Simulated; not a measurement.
# TaRu: the effect of functional

TaRu:

```
CELL_PARAMETERS angstrom
1.68656 -2.38754 0.00000
1.68656 2.38754 0.00000
0.00000 0.00000 4.24406
ATOMIC_POSITIONS crystal
Ta 0.50000 0.50000 0.50000
Ru 0.00000 0.00000 0.00000
```

The cell comes from a database or a generator and needn't be the stable form of this composition.

The cell isn't the ideal one: volume scaled by 1.06.

Alike in all runs:

- Program: an electronic-structure code
- Task: single point
- Potentials or basis: all-electron LAPW, scalar-relativistic
- Basis error allowed: 0.001 eV/atom
- k mesh: 10 × 10 × 7
- Occupations: fermi-dirac, width 0.05 eV
- Spin: no spin polarisation

Problem. One run gave: pressure -24.8 GPa. Which functional did it use?
A. LDA
B. r2SCAN
C. PBEsol

Solution. A.

```csv
functional,cutoff,pressure (GPa)
LDA,282 eV (chosen from the basis error),-24.8
PBEsol,283 eV (chosen from the basis error),-20.1
r2SCAN,283 eV (chosen from the basis error),-17.1
```

Time and hardware: 3 timed runs behind this (inputs of 2 atoms) took 58 to 69 s of wall time each, on one thread of Intel Xeon Platinum 8259CL (Skylake/Cascade Lake). The hosts were shared with other jobs. The program was a development build.
